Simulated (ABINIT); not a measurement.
Input of an ABINIT 10.8.3 (patched build) run:

run.abi

```
# Pseudopotentials
pp_dirpath "./"
pseudos "As.GGA_PBE-JTH.xml, Ga.GGA_PBE-JTH.xml"

# Structure
acell 2.675063 5.269478 2.8221 Angstrom
rprim
     1.0000000000     0.0000000000     0.0000000000
     0.0000000000     1.0000000000     0.0000000000
     0.0000000000     0.0000000000     1.0000000000
ntypat 2
znucl 33 31
natom 2
typat 1 2
xred
     0.0000000000     0.0000000000     0.0006130000
     0.0000000000     0.5000000000     0.6493870000
chkprim 0
chksymtnons 0
tolsym 1.0e-6

# Plane-wave basis
ecut 17.0
pawecutdg 34.0
pawxcdev 0

# k points
kptopt 1
ngkpt 10 5 9
nshiftk 1
shiftk 0.0 0.0 0.0

# Exchange and correlation
ixc 11

# Bands and occupations
nband 18
occopt 3
tsmear 0.05 eV

# SCF cycle
nstep 100
tolvrs 1.0e-9

# Output
iomode 3
prtwf 0
prteig 0
prtebands 0
enunit 1
prtden 1
prtvha 1
prtvclmb 1
prtpot 1
```

Potentials or basis: JTH PAW PBE v2.0.

Launch:

```sh
$ abinit run.abi > log 2>&1
```

What does it give for the band gap on the k mesh?

None (metal or under the smearing width).

Estimate the largest force.

0.061 eV/Å.

Forces in eV/Å, atoms in the order of the input:
```
As   0.000  0.000 -0.061
Ga   0.000  0.000  0.061
```

A run of the PBE single point behind this (2 atoms in its input) took 44 s on one thread of AMD EPYC 7R43 (Zen 3). The host was shared with other jobs, which can slow a run.
